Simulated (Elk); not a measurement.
Density of states of Sc

```cif
data_structure
_symmetry_space_group_name_H-M 'I4/mmm'
_symmetry_Int_Tables_number 139
_cell_length_a 3.8344
_cell_length_b 3.8344
_cell_length_c 3.4352
_cell_angle_alpha 90.000
_cell_angle_beta 90.000
_cell_angle_gamma 90.000
_cell_volume 50.51
loop_
_atom_site_label
_atom_site_type_symbol
_atom_site_symmetry_multiplicity
_atom_site_Wyckoff_symbol
_atom_site_fract_x
_atom_site_fract_y
_atom_site_fract_z
_atom_site_occupancy
Sc1 Sc 2 a 0.00000 0.00000 0.00000 1
```

The runs use the primitive cell with vectors (-1.917, 1.917, 1.718), (1.917, -1.917, 1.718), (1.917, 1.917, -1.718) Å, to which the k mesh refers.

The cell is the one relaxed in the Materials Project (mp-1056366), not relaxed further here; entries there can be hypothetical.

Spin polarisation is left out, and whether a magnetic state lies lower isn't shown here.

Computed with Elk 11.2.3 with local patches, DFT, PBE, all-electron APW+lo, Dirac cores, scalar-relativistic bands.

Settings: a Γ-centred 11×11×11 k mesh, Fermi–Dirac smearing of 0.0816 eV, R·Kmax = 8 on the mean sphere radius, lmax = 10, no spin polarisation; no run of a second program bears this one out, and levels, gaps and moments can depend on Elk's basis and start.

States per eV and cell, averaged over 0.4 eV, from -5.1 to 5.9 eV, with energies (bin centres) from the Fermi level; empty bins are left out. The partial columns, the largest 3 alone, are parts inside the muffin-tin spheres by angular momentum, or the part between the spheres (interstitial), summed over atoms of an element.

```json
{"E (eV)": "-5.0", "total": "0.03", "Sc d": "0.00", "interstitial": "0.02", "Sc p": "0.00"}
{"E (eV)": "-4.7", "total": "0.09", "Sc d": "0.00", "interstitial": "0.07", "Sc p": "0.00"}
{"E (eV)": "-4.3", "total": "0.14", "Sc d": "0.00", "interstitial": "0.10", "Sc p": "0.00"}
{"E (eV)": "-3.9", "total": "0.18", "Sc d": "0.00", "interstitial": "0.14", "Sc p": "0.01"}
{"E (eV)": "-3.5", "total": "0.22", "Sc d": "0.01", "interstitial": "0.17", "Sc p": "0.01"}
{"E (eV)": "-3.1", "total": "0.27", "Sc d": "0.01", "interstitial": "0.20", "Sc p": "0.01"}
{"E (eV)": "-2.7", "total": "0.34", "Sc d": "0.02", "interstitial": "0.25", "Sc p": "0.02"}
{"E (eV)": "-2.3", "total": "0.43", "Sc d": "0.05", "interstitial": "0.31", "Sc p": "0.02"}
{"E (eV)": "-2.0", "total": "0.63", "Sc d": "0.11", "interstitial": "0.42", "Sc p": "0.03"}
{"E (eV)": "-1.6", "total": "0.88", "Sc d": "0.22", "interstitial": "0.55", "Sc p": "0.04"}
{"E (eV)": "-1.2", "total": "1.11", "Sc d": "0.37", "interstitial": "0.64", "Sc p": "0.05"}
{"E (eV)": "-0.8", "total": "1.02", "Sc d": "0.41", "interstitial": "0.55", "Sc p": "0.04"}
{"E (eV)": "-0.4", "total": "1.15", "Sc d": "0.50", "interstitial": "0.58", "Sc p": "0.06"}
{"E (eV)": "0.0", "total": "2.33", "Sc d": "1.11", "interstitial": "1.09", "Sc p": "0.12"}
{"E (eV)": "0.4", "total": "2.55", "Sc d": "1.34", "interstitial": "1.09", "Sc p": "0.11"}
{"E (eV)": "0.7", "total": "1.96", "Sc d": "1.22", "interstitial": "0.68", "Sc p": "0.05"}
{"E (eV)": "1.1", "total": "1.31", "Sc d": "0.91", "interstitial": "0.38", "Sc p": "0.01"}
{"E (eV)": "1.5", "total": "0.71", "Sc d": "0.50", "interstitial": "0.19", "Sc p": "0.01"}
{"E (eV)": "1.9", "total": "1.11", "Sc d": "0.83", "interstitial": "0.26", "Sc p": "0.01"}
{"E (eV)": "2.3", "total": "2.17", "Sc d": "1.69", "interstitial": "0.44", "Sc p": "0.02"}
{"E (eV)": "2.7", "total": "2.95", "Sc d": "2.44", "interstitial": "0.48", "Sc p": "0.02"}
{"E (eV)": "3.1", "total": "3.29", "Sc d": "2.79", "interstitial": "0.46", "Sc p": "0.02"}
{"E (eV)": "3.4", "total": "2.23", "Sc d": "1.91", "interstitial": "0.29", "Sc p": "0.02"}
{"E (eV)": "3.8", "total": "1.27", "Sc d": "1.08", "interstitial": "0.16", "Sc p": "0.02"}
{"E (eV)": "4.2", "total": "0.86", "Sc d": "0.67", "interstitial": "0.15", "Sc p": "0.03"}
{"E (eV)": "4.6", "total": "0.68", "Sc d": "0.48", "interstitial": "0.15", "Sc p": "0.04"}
{"E (eV)": "5.0", "total": "0.55", "Sc d": "0.35", "interstitial": "0.15", "Sc p": "0.04"}
{"E (eV)": "5.4", "total": "0.42", "Sc d": "0.24", "interstitial": "0.13", "Sc p": "0.03"}
{"E (eV)": "5.8", "total": "0.22", "Sc d": "0.11", "interstitial": "0.08", "Sc p": "0.02"}
```

Question: Which of the resolved shells contributes most within 0.3 eV of the Fermi level?

Answer: Sc d, with 49 % of all states there; Sc p follows with 5 %.

The Elk run behind this took 19 s (wall time) on one thread (processor not recorded).
